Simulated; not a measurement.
Fe: the effect of fixed moment

Fe:

```xyz
1
Lattice="-1.4430 1.4430 1.4430 1.4430 -1.4430 1.4430 1.4430 1.4430 -1.4430" Properties=species:S:1:pos:R:3 pbc="T T T"
Fe    0.0000    0.0000    0.0000
```

Alike in all runs:

| Item | Value |
| --- | --- |
| Program | unnamed code |
| Task | single point |
| Functional | PBE |
| Potentials or basis | built-in PAW |
| Cutoff | 420 eV (not typed: the program's choice for these potentials) |
| k mesh | 11 × 11 × 11 |
| Occupations | fermi-dirac, width 0.05 eV |

Problem. One run gave: energy over the lowest run 3813.1 meV/atom; pressure 83.9 GPa. Which fixed moment did it use?
A. 2.2
B. 1.5
C. 0.8
D. 4.5
E. 3.8

Solution. D.

```tsv
fixed moment	spin	starting moments	energy over the lowest run (meV/atom)	pressure (GPa)
0	collinear spin, program default start	-	594.0	-26.5
0.8	collinear spin, ferromagnetic start	[0.8] μB	432.5	-23.6
1.5	collinear spin, ferromagnetic start	[1.5] μB	169.3	-19.2
2.2	collinear spin, ferromagnetic start	[2.2] μB	0.0	-10.5
3	collinear spin, ferromagnetic start	[3.0] μB	226.4	9.4
3.8	collinear spin, ferromagnetic start	[3.8] μB	1455.0	40.1
4.5	collinear spin, ferromagnetic start	[4.5] μB	3813.1	83.9
6	collinear spin, ferromagnetic start	[6.0] μB	11055.3	190.9
```

Caveats: the total moment is fixed, so each spin has its own Fermi level; the thresholds are loose for stress; the pressure on the cell as given is tens of GPa (some runs).

Cost: 8 timed runs behind this (PBE single point) took 0.48 to 1.2 s of wall time each (median 0.94 s), on 2 threads of Arm Neoverse V2. Launch command: `dft run input.yaml --threads 2 --pin off --max-ram 5632MiB --backend cpu --events-out ev --progress --plain --runs-dir out`. The hosts were shared, and the program was a development build.
